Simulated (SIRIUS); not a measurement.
# CuCl (P6_3mc) in SIRIUS: reference runs

Aim: a first look at CuCl with PBEsol, on the cell as given.

Everything below comes from runs of SIRIUS 7.12.0. Logs are shortened: lines on timing, memory, paths and dates and some standing lists are left out, and cuts for length are marked. The log counts tension as positive stress, the text compression.

## (1) Starting point

The structure is hexagonal, space group P6_3mc (No. 186). Conventional cell: a = 3.910 Å, b = 3.910 Å, c = 6.420 Å, α = 90.00°, β = 90.00°, γ = 120.00°. Around Cu (site symmetry 3m) lie 4 Cl at 2.38 to 2.47 Å. Around Cl (site symmetry 3m) lie 4 Cu at 2.38 to 2.47 Å.

## (2) Single point, PBEsol

Contents of sirius.json:

```json
{
  "control": {
    "processing_unit": "cpu",
    "verbosity": 2,
    "num_bands_to_print": 37,
    "print_forces": true,
    "print_stress": true
  },
  "parameters": {
    "electronic_structure_method": "pseudopotential",
    "xc_functionals": ["XC_GGA_X_PBE_SOL", "XC_GGA_C_PBE_SOL"],
    "gk_cutoff": 9.6,
    "pw_cutoff": 19.2,
    "ngridk": [8, 8, 4],
    "shiftk": [0, 0, 0],
    "smearing": "fermi_dirac",
    "smearing_width": 0.0018374661,
    "num_bands": 37,
    "num_mag_dims": 0,
    "num_dft_iter": 100,
    "energy_tol": 1e-08,
    "density_tol": 1e-06
  },
  "iterative_solver": {
    "type": "davidson",
    "min_tolerance": 1e-10
  },
  "mixer": {
    "type": "anderson",
    "beta": 0.7,
    "max_history": 8
  },
  "settings": {
    "tol_ne": 1e-10,
    "pseudo_grid_cutoff": 6.5
  },
  "unit_cell": {
    "lattice_vectors": [
      [7.388829147287, 0.0, 0.0],
      [-3.694414573643, 6.398913745779, 0.0],
      [0.0, 0.0, 12.132041720097]
    ],
    "atom_coordinate_units": "lattice",
    "atom_types": ["Cu", "Cl"],
    "atom_files": {
      "Cl": "Cl.json",
      "Cu": "Cu.json"
    },
    "atoms": {
      "Cu": [
        [0.6666666667, 0.3333333333, 0.5],
        [0.3333333333, 0.6666666667, 0.0]
      ],
      "Cl": [
        [0.6666666667, 0.3333333333, 0.885],
        [0.3333333333, 0.6666666667, 0.385]
      ]
    }
  }
}
```

Potentials or basis: PseudoDojo 0.4.1 PBEsol standard (scalar relativistic).

Started as:

```bash
> upf_to_json Cl.upf
> upf_to_json Cu.upf
> OMP_NUM_THREADS=1 sirius.scf --input=sirius.json --output=out.json --task=0
```

What it wrote:

```text
[info] SIRIUS version : 7.12.0
[info] number of MPI ranks           : 1
[info] MPI grid                      : 1 1
[info] maximum number of OMP threads : 1
[fft] FFT context for density and potential
[fft] =====================================
[fft]   comm size                             : 1
[fft]   plane wave cutoff                     : 19.2
[fft]   grid size                             : 48 48 80   total : 184320
[fft]   grid limits                           : -23 24   -23 24   -39 40
[fft]   number of G-vectors within the cutoff : 34352
[fft]   local number of G-vectors             : 34352
[fft]   number of G-shells                    : 3394
[fft] FFT context for coarse grid
[fft] =====================================
[fft]   comm size                             : 1
[fft]   plane wave cutoff                     : 19.2
[fft]   grid size                             : 48 48 80   total : 184320
[fft]   grid limits                           : -23 24   -23 24   -39 40
[fft]   number of G-vectors within the cutoff : 34352
[fft]   local number of G-vectors             : 34352
[fft]   number of G-shells                    : 3394
[unit cell] lattice vectors
[unit cell]   a1 :       7.3888291473      0.0000000000      0.0000000000
[unit cell]   a2 :      -3.6944145736      6.3989137458      0.0000000000
[unit cell]   a3 :       0.0000000000      0.0000000000     12.1320417201
[unit cell] reciprocal lattice vectors
[unit cell]   b1 :       0.8503627817      0.4909571809     -0.0000000000
[unit cell]   b2 :       0.0000000000      0.9819143618      0.0000000000
[unit cell]   b3 :       0.0000000000     -0.0000000000      0.5179000742
[unit cell] unit cell volume :       573.60876071 [a.u.^3]
[unit cell] 1/sqrt(omega)    :         0.04175343
[unit cell] MT volume        :         0.00000000 ( 0.00%)
[unit cell] IT volume        :       573.60876071 (100.00%)
[unit cell] number of atom types : 2
[unit cell] type id : 0 symbol : Cu mt_radius :  14.910000 num_atoms : 2
[unit cell] type id : 1 symbol : Cl mt_radius :  10.270000 num_atoms : 2
[unit cell] total number of atoms : 4
[unit cell] number of symmetry classes : 2
[unit cell] number of PAW atoms : 0
[unit cell] atom id  type id  class id             position                      vector_field
[unit cell] ------------------------------------------------------------------------------------------
[unit cell]      0        0        0      0.66667   0.33333   0.50000      0.00000   0.00000   0.00000
[unit cell]      1        0        0      0.33333   0.66667   0.00000      0.00000   0.00000   0.00000
[unit cell]      2        1        1      0.66667   0.33333   0.88500      0.00000   0.00000   0.00000
[unit cell]      3        1        1      0.33333   0.66667   0.38500      0.00000   0.00000   0.00000
[unit cell] atom id         position (Cartesian, a.u.)
[unit cell] ---------------------------------------------
[unit cell]      0       3.694415    2.132971    6.066021
[unit cell]      1      -0.000000    4.265942    0.000000
[unit cell]      2       3.694415    2.132971   10.736857
[unit cell]      3      -0.000000    4.265942    4.670836
[unit cell] class id : 0 atom id : 0 1
[unit cell] class id : 1 atom id : 2 3
[unit cell] minimum bond length:     4.488297
[unit cell] total number of pseudo wave-functions: 28
[sym] space group number   : 186
[sym] international symbol : P6_3mc
[sym] Hall symbol          : P 6c -2c
[sym] space group transformation matrix :
[sym]   1.0000  0.0000  0.0000
[sym]   0.0000  1.0000  0.0000
[... 322 lines left out ...]
[diagonalize] ik:   26   -3.825258   -3.825258   -2.266837   -2.266837   -2.266833   -2.266833   -2.266468   -2.266468   -0.358199   -0.358199    0.021000    0.021000    0.059428    0.059428    0.067976    0.067976    0.190435    0.190435    0.193046    0.193046    0.203784    0.203784    0.211402    0.211402    0.218616    0.218616    0.365066    0.365066    0.426685    0.426685    0.482758    0.482758    0.533990    0.533990    0.619858    0.619858    0.668006
[diagonalize] ik:   27   -3.825258   -3.825258   -2.266839   -2.266839   -2.266834   -2.266834   -2.266468   -2.266468   -0.355670   -0.355670    0.013576    0.013576    0.057397    0.057397    0.070456    0.070456    0.190113    0.190113    0.194350    0.194350    0.197397    0.197397    0.208608    0.208608    0.214711    0.214711    0.368135    0.368135    0.430306    0.430306    0.485513    0.485513    0.546881    0.546881    0.630939    0.630939    0.703136
[diagonalize] ik:   28   -3.825258   -3.825258   -2.266839   -2.266839   -2.266835   -2.266835   -2.266468   -2.266468   -0.355687   -0.355687    0.017907    0.017907    0.050880    0.050880    0.071364    0.071364    0.188519    0.188519    0.194704    0.194704    0.198532    0.198532    0.206888    0.206888    0.215347    0.215347    0.381277    0.381277    0.435099    0.435099    0.469941    0.469941    0.541568    0.541568    0.624122    0.624123    0.712072
[diagonalize] ik:   29   -3.825258   -3.825258   -2.266839   -2.266839   -2.266836   -2.266836   -2.266468   -2.266468   -0.354632   -0.354632    0.017853    0.017853    0.045897    0.045897    0.072789    0.072789    0.186386    0.186386    0.195002    0.195002    0.199586    0.199586    0.204261    0.204261    0.213751    0.213751    0.387115    0.387115    0.441328    0.441328    0.460758    0.460758    0.561621    0.561621    0.612347    0.612347    0.692177
[find] Charges and magnetic moments
[find] --------------------------------------------------------------------------------
[find] total charge          : 52.000000
[find] Energy
[find] --------------------------------------------------------------------------------
[find] valence_eval_sum               :     -39.27324243
[find] <rho|V^{XC}>                   :     -55.90787648
[find] <rho|E^{XC}>                   :     -55.15315978
[find] <mag|B^{XC}>                   :       0.00000000
[find] <rho|V^{H}>                    :     346.95906739
[find] one-electron contribution      :    -330.32443335 (Ha),    -660.64886670 (Ry)
[find] hartree contribution           :     173.47953370
[find] xc contribution                :     -55.15315978
[find] ewald contribution             :    -199.67947239
[find] PAW contribution               :       0.00000000
[find] smearing (-TS)                 :      -0.00001172
[find] SCF correction                 :       0.00000060
[find] Total energy                   :    -411.67753123 (Ha),    -823.35506245 (Ry)
[find] Free energy (E-TS)             :    -411.67754295 (Ha),    -823.35508589 (Ry)
[find] band gap (eV)                  :       0.33237383
[find] Efermi                         :       0.24867020
[find] iteration : 15, RMS (target) : 9.2884e-07 (1.0000e-06) , energy difference (target) : 2.2067e-10 (1.0000e-08)
[find] bands are converged : true
[find] iterative solver converged : false
[find] converged after 16 SCF iterations!
[find] Charges and magnetic moments
[find] --------------------------------------------------------------------------------
[find] total charge          : 52.000000
[find] Energy
[find] --------------------------------------------------------------------------------
[find] valence_eval_sum               :     -39.27324243
[find] <rho|V^{XC}>                   :     -55.90787648
[find] <rho|E^{XC}>                   :     -55.15315978
[find] <mag|B^{XC}>                   :       0.00000000
[find] <rho|V^{H}>                    :     346.95906739
[find] one-electron contribution      :    -330.32443335 (Ha),    -660.64886670 (Ry)
[find] hartree contribution           :     173.47953370
[find] xc contribution                :     -55.15315978
[find] ewald contribution             :    -199.67947239
[find] PAW contribution               :       0.00000000
[find] smearing (-TS)                 :      -0.00001172
[find] SCF correction                 :       0.00000060
[find] Total energy                   :    -411.67753123 (Ha),    -823.35506245 (Ry)
[find] Free energy (E-TS)             :    -411.67754295 (Ha),    -823.35508589 (Ry)
[find] band gap (eV)                  :       0.33237383
[find] Efermi                         :       0.24867020
[ground_state] === stress tensor components [kbar] ===
[ground_state] === stress_kin ===
[ground_state] -63627.515345    0.000000    0.000000
[ground_state]     0.000000-63627.515344   -0.000000
[ground_state]     0.000000   -0.000000-63760.494901
[ground_state] === stress_har ===
[ground_state] -29906.316238    0.000000    0.000000
[ground_state]     0.000000-29906.316238   -0.000000
[ground_state]     0.000000   -0.000000-29166.891110
[ground_state] === stress_ewald ===
[ground_state] 33554.442191   -0.000000    0.000000
[ground_state]    -0.00000033554.442191    0.000000
[ground_state]     0.000000    0.00000035308.870295
[ground_state] === stress_vloc ===
[ground_state] 29291.217278   -0.000000   -0.000000
[ground_state]    -0.00000029291.217278    0.000000
[ground_state]    -0.000000    0.00000026875.525090
[ground_state] === stress_xc ===
[ground_state]   538.848798   -0.000000    0.000000
[ground_state]    -0.000000  538.848798    0.000000
[ground_state]     0.000000    0.000000  539.713967
[ground_state] === stress_core ===
[ground_state]  7586.211272   -0.000000    0.000000
[ground_state]    -0.000000 7586.211272    0.000000
[ground_state]     0.000000    0.000000 7585.153193
[ground_state] === stress_nonloc ===
[ground_state] 22621.928260   -0.000000    0.000000
[ground_state]    -0.00000022621.928260   -0.000000
[ground_state]     0.000000   -0.00000022678.472437
[ground_state] === stress_us_nl ===
[ground_state] 22621.928260   -0.000000    0.000000
[ground_state]    -0.00000022621.928260   -0.000000
[ground_state]     0.000000   -0.00000022678.472437
[ground_state] === stress_total ===
[ground_state]    58.816217   -0.000000    0.000000
[ground_state]    -0.000000   58.816217   -0.000000
[ground_state]     0.000000   -0.000000   60.348972
[ground_state] ==== total Forces in Ha/bohr =====
[ground_state] atom:    0, force:       0.0000000     -0.0000000      0.0004810
[ground_state] atom:    1, force:      -0.0000000      0.0000000      0.0004810
[ground_state] atom:    2, force:       0.0000000     -0.0000000     -0.0004809
[ground_state] atom:    3, force:      -0.0000000      0.0000000     -0.0004809
[ground_state] ==== ultrasoft contribution from Qij =====
[ground_state] atom:    0, force:       0.0000000      0.0000000      0.0000000
[ground_state] atom:    1, force:       0.0000000      0.0000000      0.0000000
[ground_state] atom:    2, force:       0.0000000      0.0000000      0.0000000
[ground_state] atom:    3, force:       0.0000000      0.0000000      0.0000000
[ground_state] ==== non-local contribution from Beta-projector =====
[ground_state] atom:    0, force:       0.0000000     -0.0000000      0.0285682
[ground_state] atom:    1, force:      -0.0000000      0.0000000      0.0285682
[ground_state] atom:    2, force:       0.0000000     -0.0000000      0.0123882
[ground_state] atom:    3, force:      -0.0000000      0.0000000      0.0123882
[ground_state] ==== contribution from local potential =====
[ground_state] atom:    0, force:      -0.0000000     -0.0000000     -0.4114594
[ground_state] atom:    1, force:      -0.0000000     -0.0000000     -0.4114594
[ground_state] atom:    2, force:      -0.0000000     -0.0000000      0.3722960
[ground_state] atom:    3, force:       0.0000000      0.0000000      0.3722960
[ground_state] ==== contribution from core density =====
[ground_state] atom:    0, force:       0.0000000      0.0000000     -0.0013007
[ground_state] atom:    1, force:      -0.0000000      0.0000000     -0.0013007
[ground_state] atom:    2, force:       0.0000000      0.0000000     -0.0004922
[ground_state] atom:    3, force:      -0.0000000     -0.0000000     -0.0004922
[ground_state] ==== Ewald forces from ions =====
[ground_state] atom:    0, force:       0.0000000      0.0000000      0.3846729
[ground_state] atom:    1, force:       0.0000000      0.0000000      0.3846729
[ground_state] atom:    2, force:      -0.0000000      0.0000000     -0.3846729
[ground_state] atom:    3, force:      -0.0000000      0.0000000     -0.3846729
[~DFT_ground_state] local op. applied: 37649
[~DFT_ground_state] evp. work count: 4195
[~DFT_ground_state] number of iterative solver steps: 1253
```

Wall time 3.7 min (1 thread of Intel Xeon Platinum 8259CL at 2.50GHz (Skylake/Cascade Lake), shared host); peak memory 0.88 GiB.

What came out:

```yaml
Free_energy: -11202.3166 eV
Pressure: -5.9 GPa
Largest_force: 0.025 eV/Å
Band_gap_on_the_k_mesh: 0.33 eV
```

Forces on the atoms (eV/Å):
```
Cu   0.000  0.000  0.025
Cu   0.000  0.000  0.025
Cl   0.000  0.000 -0.025
Cl   0.000  0.000 -0.025
```
